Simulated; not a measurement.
Yb:

```xyz
1
Lattice="0.0000 2.7431 2.7431 2.7431 0.0000 2.7431 2.7431 2.7431 0.0000" Properties=species:S:1:pos:R:3 pbc="T T T"
Yb    0.0000    0.0000    0.0000
```

Base run:

```yaml
Program: an electronic-structure code
Functional: PBEsol
Potentials_or_basis: all-electron LAPW, scalar-relativistic
Cutoff: 171 eV (chosen from the basis error)
Basis_error_allowed: 0.001 eV/atom
k_mesh: 8 × 8 × 8
Occupations: fermi-dirac, width 0.05 eV
Spin: collinear spin, ferromagnetic start
Starting_moments: "[1.0] μB"
```

Its results: pressure -3.3 GPa; net moment 0.00 μB per cell.

Q: After a change of settings the same cell gave: pressure 1.4 GPa; net moment 0.00 μB per cell. Which change was it?
A. functional from PBEsol to PBE
B. functional from PBEsol to LDA
C. potentials or basis from all-electron LAPW, scalar-relativistic to all-electron PAW datasets made for the crystal
D. potentials or basis from all-electron LAPW, scalar-relativistic to all-electron LAPW, non-relativistic

A: D.

Caveats: an open f shell can end in a state above the lowest; the starting moments weren't kept; relativity is left out, which matters for the heavier elements (some runs).

Cost: 7 timed runs behind this needed 4.5 to 21 s of wall time each (median 10 s), on 2 threads of AMD EPYC 9R45 (Zen 5) or Intel Xeon Platinum 8259CL (Skylake/Cascade Lake). Of these: LDA band structure, 4.5 s; PBEsol band structure (4 runs), 4.5 to 21 s each. Each time covers all that its run computed. The hosts were shared, so the times are rough. The program was a development build.
